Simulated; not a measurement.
Runs of the program on CsH. The structure is cubic, space group Pm-3m (No. 221). Conventional cell: a = 3.818 Å, b = 3.818 Å, c = 3.818 Å, α = 90.00°, β = 90.00°, γ = 90.00°. Cs (site symmetry m-3m) has 8 H at 3.31 Å as nearest neighbours. H (site symmetry m-3m) has 8 Cs at 3.31 Å as nearest neighbours. The cell comes from a database or a generator and needn't be the stable form of this composition.

| task | level | potentials or basis | spin | fixed moment (μB) | cell | k mesh | cutoff (eV) | smearing | optics k mesh | broadening | moments locked | kpoints mp grid shift | basis error allowed | other keys | mesh quality | gap on the mesh (eV) | pressure (GPa) | moment (μB) |
| --- | --- | --- | --- | --- | --- | --- | --- | --- | --- | --- | --- | --- | --- | --- | --- | --- | --- | --- |
| dielectric tensor | PBE-LDA | all-electron PAW datasets made for the crystal | off | - | as given | 7 × 7 × 7 | 220 | fixed | - | - | - | - | - | - | not flagged | (a) | - | - |
| single point | RPBE+D3(BJ)+ATM | all-electron LAPW, scalar-relativistic | non-collinear, random start | - | volume scaled by 1.25 | 5 × 5 × 5 | 85 | cold 0.025 eV | - | - | - | - | 0.001 eV/atom | - | not flagged | 2.98 | -5.6 | 0.00 |
| optical spectrum | B88-PBE | all-electron LAPW, non-relativistic | off | - | volume scaled by 1.25 | 7 × 7 × 7 | 85 | fixed | 10 × 10 × 10 | 0.1 eV | - | - | 0.001 eV/atom | - | not flagged | 2.84 | - | - |
| relaxation of the atoms | RPBE+D3(BJ) | all-electron LAPW, scalar-relativistic | collinear, ferromagnetic start | 1.0 | atoms relaxed from: cell strained at random at fixed volume | 5 × 5 × 5 | - | fermi-dirac 0.025 eV | - | - | - | - | 0.001 eV/atom | - | not flagged | - | -4.7 | - |
| single point | HF | all-electron PAW datasets made for the crystal | off | - | cell strained at random at fixed volume | 3 × 3 × 3 | 340 | fermi-dirac 0.05 eV | - | - | - | - | - | - | coarse | 11.44 | 2.9 | - |
| single point | PBEsol | all-electron LAPW, inner shells corrected to Dirac's equation | collinear, random start, moments held on the sites | - | atoms moved at random, drawn with an rms of 0.05 Å | 7 × 7 × 7 | 92 | gaussian 0.1 eV | - | - | each atom's moment, at its start value | - | 0.002 eV/atom | - | not flagged | 0.66 | - | 0.00 |
| elastic constants | RPBE | all-electron LAPW, scalar-relativistic | collinear, ferromagnetic start | - | as given | 5 × 5 × 5 | 107 | gaussian 0.05 eV | - | - | - | [0.5, 0.5, 0.5] | 0.001 eV/atom | kpoints.mp_grid.shift = [0.5, 0.5, 0.5] | not flagged | (b) | 1.7 | 0.00 |

Question: Fill in the values left out.

Answer: (a) 3.43; (b) 2.91.

Caveats: some runs use coarse meshes; spin-orbit coupling is left out, which moves the levels of the heavy elements (some runs); an odd mesh through Γ misses points on the zone boundary, where band edges often lie (some runs); the program listed the state as in doubt (some runs); the starting moments weren't kept (some runs); local fields are left out (some runs); spectra need much finer meshes, so this one isn't converged (some runs); independent-particle spectra lack excitons (some runs).

A k mesh can miss the band edges, and the runs leave out spin-orbit coupling on Cs.

The runs don't all hold the same shells in valence.

Runs at the PBE level aren't shown here.

Cost: 7 timed runs behind this (inputs of 2 atoms) took 6.6 s to 3 min of wall time each (median 32 s), on one thread of AMD EPYC 7571 or Intel Xeon 6975P-C (Granite Rapids). For example: RPBE elastic-constant run, 13 s; RPBE+D3(BJ) relaxation, 32 s; PBEsol single point, 63 s; HF single point, 3 min. Launch command: `dft run input.yaml --threads 1 --pin off --max-ram 2560MiB --backend cpu --events-out ev --progress --plain --runs-dir out`. The times give a sense of scale, and aren't a controlled comparison. The hosts were shared with other jobs. The program was a development build.
